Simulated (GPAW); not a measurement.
# ZrRu (Pm-3m) in GPAW: single point with PBE

Aim: the single point of ZrRu with PBE.

All numbers are computed with GPAW 26.7.0; they aren't measurements. Logs are shortened: lines on timing, memory, paths and dates and some standing lists are left out, and cuts for length are marked. The log counts tension as positive stress, the text compression.

### Step 1. The crystal as given

The structure is cubic, space group Pm-3m (No. 221). The conventional cell has a = 3.253 Å, b = 3.253 Å, c = 3.253 Å, α = 90.00°, β = 90.00°, γ = 90.00°. Around Ru (site symmetry m-3m) lie 8 Zr at 2.82 Å. Zr (site symmetry m-3m) is surrounded by 8 Ru at 2.82 Å.

### Step 2. Single point, PBE

Contents of run.py:

```python
from ase.dft.bandgap import bandgap
from ase.io import read, write
from ase.units import GPa
from gpaw import GPAW, PW

atoms = read('ZrRu.xyz')

calc = GPAW(mode=PW(500),
            xc='PBE',
            kpts={'size': (7, 7, 7), 'gamma': True},
            occupations={'name': 'fermi-dirac', 'width': 0.05},
            setups={'Ru': '8'},
            nbands=-13,
            convergence={'density': 1e-05, 'energy': 1e-05},
            maxiter=80,
            txt='gpaw.txt')
atoms.calc = calc
energy = atoms.get_potential_energy()
forces = atoms.get_forces()
stress = atoms.get_stress()
calc.write('gs.gpw')
write('result.traj', atoms)
print(f'Energy: {energy:.6f} eV')
print('Forces (eV/A):')
print(forces.round(4))
print('Stress (GPa):', (stress / GPa).round(3))
print('Fermi level:', round(calc.get_fermi_level(), 4), 'eV')
print(f'Gap: {bandgap(calc)[0]:.4f} eV, direct: {bandgap(calc, direct=True)[0]:.4f} eV')
```

Contents of ZrRu.xyz:

```xyz
2
Lattice="3.2530000000 0.0000000000 0.0000000000 0.0000000000 3.2530000000 0.0000000000 0.0000000000 0.0000000000 3.2530000000" Properties=species:S:1:pos:R:3 pbc="T T T"
Ru     0.0000000000      0.0000000000      0.0000000000
Zr     1.6265000000      1.6265000000      1.6265000000
```

Potentials or basis: GPAW PAW data sets (gpaw-data 1.2.1), other valence, pw.

On the command line:

```
$ OMP_NUM_THREADS=1 python run.py
```

gpaw.txt:

```text
__  _  _
 | _ |_)|_||  |
 |__||  | ||/\| - 26.7.0

Input parameters:
  mode=PW(ecut=500.0),
  convergence={'density': 1e-05, 'energy': 1e-05},
  kpts=MonkhorstPack(size=(7, 7, 7), gamma=True),
  maxiter=80,
  nbands=-13,
  occupations=Occupations(name='fermi-dirac', width=0.05),
  setups={'Ru': '8'},
  xc=XC(name='PBE')

Diagonalizing LCAO Hamiltonian
Converting LCAO to pw mode
   .-------.
  /|       |
 * |       |
 | |  Zr   |
 | .-------.
 |/       /
 Ru------*

Atoms  # Å, Bohr magnetons
|   | symbol |        x |        y |        z |    initial magnetic moments |
|---|--------|----------|----------|----------|-----------------------------|
| 0 |     Ru | 0.000000 | 0.000000 | 0.000000 | ( 0.0000,  0.0000,  0.0000) |
| 1 |     Zr | 1.626500 | 1.626500 | 1.626500 | ( 0.0000,  0.0000,  0.0000) |

Unit cell  # Å
| periodic |        x |        y |        z |  lengths |    angles |
|----------|----------|----------|----------|----------|-----------|
|      yes | 3.253000 | 0.000000 | 0.000000 | 3.253000 | 90.000000 |
|      yes | 0.000000 | 3.253000 | 0.000000 | 3.253000 | 90.000000 |
|      yes | 0.000000 | 0.000000 | 3.253000 | 3.253000 | 90.000000 |

Number of symmetries: 48
Symmetry operations  # r_c * U_cc + t_c -> r_c
|    | kind |            matrix            |
|----|------|------------------------------|
|  0 |  E   |  1, 0, 0,  0, 1, 0,  0, 0, 1 |
|  1 |  σ   |  1, 0, 0,  0, 1, 0,  0, 0,-1 |
|  2 |  σ   |  1, 0, 0,  0, 0, 1,  0, 1, 0 |
|  3 |  C4  |  1, 0, 0,  0, 0, 1,  0,-1, 0 |
|  4 |  C4  |  1, 0, 0,  0, 0,-1,  0, 1, 0 |
|  5 |  σ   |  1, 0, 0,  0, 0,-1,  0,-1, 0 |
|  6 |  σ   |  1, 0, 0,  0,-1, 0,  0, 0, 1 |
|  7 |  C2  |  1, 0, 0,  0,-1, 0,  0, 0,-1 |
|  8 |  σ   |  0, 1, 0,  1, 0, 0,  0, 0, 1 |
|  9 |  C2  |  0, 1, 0,  1, 0, 0,  0, 0,-1 |
| 10 |  C3  |  0, 1, 0,  0, 0, 1,  1, 0, 0 |
| 11 |  S6  |  0, 1, 0,  0, 0, 1, -1, 0, 0 |
| 12 |  S6  |  0, 1, 0,  0, 0,-1,  1, 0, 0 |
| 13 |  C3  |  0, 1, 0,  0, 0,-1, -1, 0, 0 |
| 14 |  C4  |  0, 1, 0, -1, 0, 0,  0, 0, 1 |
| 15 |  S4  |  0, 1, 0, -1, 0, 0,  0, 0,-1 |
| 16 |  C3  |  0, 0, 1,  1, 0, 0,  0, 1, 0 |
| 17 |  S6  |  0, 0, 1,  1, 0, 0,  0,-1, 0 |
| 18 |  σ   |  0, 0, 1,  0, 1, 0,  1, 0, 0 |
| 19 |  C4  |  0, 0, 1,  0, 1, 0, -1, 0, 0 |
| 20 |  C2  |  0, 0, 1,  0,-1, 0,  1, 0, 0 |
| 21 |  S4  |  0, 0, 1,  0,-1, 0, -1, 0, 0 |
| 22 |  S6  |  0, 0, 1, -1, 0, 0,  0, 1, 0 |
| 23 |  C3  |  0, 0, 1, -1, 0, 0,  0,-1, 0 |
| 24 |  S6  |  0, 0,-1,  1, 0, 0,  0, 1, 0 |
| 25 |  C3  |  0, 0,-1,  1, 0, 0,  0,-1, 0 |
| 26 |  C4  |  0, 0,-1,  0, 1, 0,  1, 0, 0 |
| 27 |  σ   |  0, 0,-1,  0, 1, 0, -1, 0, 0 |
| 28 |  S4  |  0, 0,-1,  0,-1, 0,  1, 0, 0 |
| 29 |  C2  |  0, 0,-1,  0,-1, 0, -1, 0, 0 |
| 30 |  C3  |  0, 0,-1, -1, 0, 0,  0, 1, 0 |
| 31 |  S6  |  0, 0,-1, -1, 0, 0,  0,-1, 0 |
| 32 |  C4  |  0,-1, 0,  1, 0, 0,  0, 0, 1 |
| 33 |  S4  |  0,-1, 0,  1, 0, 0,  0, 0,-1 |
| 34 |  S6  |  0,-1, 0,  0, 0, 1,  1, 0, 0 |
| 35 |  C3  |  0,-1, 0,  0, 0, 1, -1, 0, 0 |
| 36 |  C3  |  0,-1, 0,  0, 0,-1,  1, 0, 0 |
| 37 |  S6  |  0,-1, 0,  0, 0,-1, -1, 0, 0 |
| 38 |  σ   |  0,-1, 0, -1, 0, 0,  0, 0, 1 |
| 39 |  C2  |  0,-1, 0, -1, 0, 0,  0, 0,-1 |
| 40 |  σ   | -1, 0, 0,  0, 1, 0,  0, 0, 1 |
| 41 |  C2  | -1, 0, 0,  0, 1, 0,  0, 0,-1 |
| 42 |  C2  | -1, 0, 0,  0, 0, 1,  0, 1, 0 |
| 43 |  S4  | -1, 0, 0,  0, 0, 1,  0,-1, 0 |
| 44 |  S4  | -1, 0, 0,  0, 0,-1,  0, 1, 0 |
| 45 |  C2  | -1, 0, 0,  0, 0,-1,  0,-1, 0 |
| 46 |  C2  | -1, 0, 0,  0,-1, 0,  0, 0, 1 |
| 47 |  i   | -1, 0, 0,  0,-1, 0,  0, 0,-1 |

BZ-sampling:
  Number of BZ points: 343
  Number of IBZ points: 20

  Monkhorst-Pack size: [7, 7, 7]
  Monkhorst-Pack shift: [0, 0, 0]

K-points  # in reciprocal-cell coordinates
|     |                                coordinates |     weight |
|-----|--------------------------------------------|------------|
|   0 | (  0.00000000,   0.00000000,   0.00000000) | 0.00291545 |
|   1 | (  0.14285714,   0.00000000,   0.00000000) | 0.01749271 |
|   2 | (  0.14285714,   0.14285714,   0.00000000) | 0.03498542 |
|   3 | (  0.14285714,   0.14285714,   0.14285714) | 0.02332362 |
|   4 | (  0.28571429,   0.00000000,   0.00000000) | 0.01749271 |
|   5 | (  0.28571429,   0.14285714,   0.00000000) | 0.06997085 |
|   6 | (  0.28571429,   0.14285714,   0.14285714) | 0.06997085 |
|   7 | (  0.28571429,   0.28571429,   0.00000000) | 0.03498542 |
|   8 | (  0.28571429,   0.28571429,   0.14285714) | 0.06997085 |
|   9 | (  0.28571429,   0.28571429,   0.28571429) | 0.02332362 |
| ... |                                            |            |
|  19 | (  0.42857143,   0.42857143,   0.42857143) | 0.02332362 |

Plane wave coefficients: 895
Cutoff: 500.0 eV

Spin-components: 1 (collinear spins)
Bands:           23
Projectors:      12
Spin-degeneracy: 2
Datatype:        complex128

Density:
  Valence electrons: 20.0
  Components: 1
  Grid points: [18 18 18]
  Charge: 0.0  # |e|

Potential:
  Grid points: [18 18 18]

species:
  Ru:
    name:    Ruthenium
    Z:       44.0
    valence: 8
    core:    36
    charge:  0.0  # [|e|]
    compensation charges:
      type: gauss
      rc: 0.44  # [Å]
      lmax: 2
    cutoffs:
      filter: 2.43  # [Å]
      core: 3.17  # [Å]
    projectors
    | kind |    occ | energy [eV] | rcut [Å] |
    |------|--------|-------------|----------|
    |   5s |  1.000 |      -4.237 |    1.376 |
    |   5p |  0.000 |      -0.913 |    1.376 |
    |   4d |  7.000 |      -5.203 |    1.376 |
    |    s |        |      22.975 |    1.376 |
    |    p |        |      26.298 |    1.376 |
    |    d |        |      22.008 |    1.376 |

    Using partial waves for Ru as LCAO basis

  Zr:
    name:    Zirconium
    Z:       40.0
    valence: 12
    core:    28
    charge:  0.0  # [|e|]
    compensation charges:
      type: gauss
      rc: 0.40  # [Å]
      lmax: 2
    cutoffs:
      filter: 2.39  # [Å]
      core: 1.59  # [Å]
    projectors
    | kind |    occ | energy [eV] | rcut [Å] |
    |------|--------|-------------|----------|
    |   4s |  2.000 |     -54.478 |    1.323 |
    |   5s |  2.000 |      -4.438 |    1.323 |
    |   4p |  6.000 |     -32.467 |    1.334 |
    |   5p |  0.000 |      -1.470 |    1.334 |
    |   4d |  2.000 |      -3.600 |    1.244 |
    |    d |        |      23.611 |    1.244 |

    Using partial waves for Zr as LCAO basis

Reference energy: -221138.696206  # eV

eigensolver:
  PPCG
  Converge bands: occupied
  niter=2

density mixing:
  MSR1-Mixer
  Pratt-step length: 0.05
  Maximum mixing coefficient: 0.75
  Old densities: 10
  SVD Regularization: 0.005
  Good broyden scale: 1.0
  Trust region scale: 1.0
  Backstep threshold: 4.0
  History deletion threshold: 6.0
  Fourier metric: weight=20.0, sigma=0.015

occupation numbers:
  Fermi-Dirac:
    width: 0.0500  # eV

poisson solver:
  ecut: 4000.0  # eV

xc functional:
  name: PBE with 2 nearest neighbor stencil

convergence criteria:
- Maximum integral of absolute [dens]ity change: 1e-05 electrons / valence electron
- Maximum [total energy] change in last 3 cyles: 1e-05 eV / valence electron
- Maximum integral of absolute [eigenst]ate change: 4e-08 eV^2 / valence electron
maximum number of iterations: 80

SCF iterations
|iter     | |      energy | eigst |  dens |
|---------|-|-------------|-------|-------|
|iter:   1| |  -19.061294 | +0.20 |       |
|iter:   2| |  -18.579258 | -1.89 | -0.92 |
|iter:   3| |  -17.966550 | -1.98 | -1.02 |
|iter:   4| |  -17.836722 | -2.15 | -1.35 |
|iter:   5| |  -17.831482 | -3.08 | -1.76 |
|iter:   6| |  -17.834490 | -3.36 | -2.19 |
|iter:   7| |  -17.834575 | -5.29 | -3.16 |
|iter:   8| |  -17.834566c| -5.96 | -3.44 |
|iter:   9| |  -17.834567c| -8.03c| -4.67 |
|iter:  10| |  -17.834566c| -8.15c| -4.69 |
|iter:  11| |  -17.834566c| -8.99c| -6.03c|

Converged in 11 steps
Energy contributions relative to reference atoms: (reference = -221138.696206)

Energy contributions:
  Kinetic:          -2.796522
  Coulomb:          -1.624850
  Zero:              0.482430
  External:          0.000000
  Xc:              -13.891499
  Entropy:          -0.008251
  Spinorbit:         0.000000
  ----------------------------
  Free energy:     -17.838691
  Extrapolated:    -17.834566

dipole moment: (-9.068517, -9.068517, -9.068517)  # |e|*Ang

Fermi level: 11.051
Eigenvalues  # (at kpt = [0.000, 0.000, 0.000])
| band index |      eig [eV] | occ [0-2] |
|------------|---------------|-----------|
|          0 |       -37.827 |     2.000 |
|        ... |               |           |
|          2 |       -15.679 |     2.000 |
|          3 |       -15.679 |     2.000 |
|          4 |         4.361 |     2.000 |
|          5 |         6.300 |     2.000 |
|          6 |         6.300 |     2.000 |
|          7 |         9.496 |     2.000 |
|          8 |         9.496 |     2.000 |
|          9 |         9.496 |     2.000 |
|         10 |        12.850 |     0.000 |
|         11 |        12.850 |     0.000 |
|         12 |        15.910 |     0.000 |
|         13 |        15.910 |     0.000 |
|         14 |        15.910 |     0.000 |
|         15 |        19.687 |     0.000 |
|         16 |        19.687 |     0.000 |
|         17 |        19.687 |     0.000 |
|        ... |               |           |
|         22 |        30.071 |     0.000 |

No gap
No difference between direct/indirect transitions

Forces  # eV/Ang
|       x |       y |       z |
|---------|---------|---------|
| 0.00000 | 0.00000 | 0.00000 |  # Ru   0
| 0.00000 | 0.00000 | 0.00000 |  # Zr   1

Stress tensor  # eV/Ang^3
|         x |         y |         z |
|-----------|-----------|-----------|
| -0.022988 |  0.000000 |  0.000000 |
|  0.000000 | -0.022988 |  0.000000 |
|  0.000000 |  0.000000 | -0.022988 |

# Writing to gs.gpw (mode='')
```

Run time: 11 s. Hardware: 1 thread of Arm Neoverse V1, shared host; peak memory 0.14 GiB.

Results:

* Free energy: -17.8387 eV
* Pressure: 3.7 GPa
* Band gap on the k mesh: none (metal or under the smearing width)

Levels at points of the mesh, in eV from the Fermi level:
```tsv
k point	band 7	band 8	band 9	band 10	band 11	band 12	band 13	band 14
(0.00, 0.00, 0.00)	-4.75	-1.55	-1.55	-1.55	1.80	1.80	4.86	4.86
```

Caveat: the cutoff is short for stress and forces, so pressures can be off by a GPa or more.
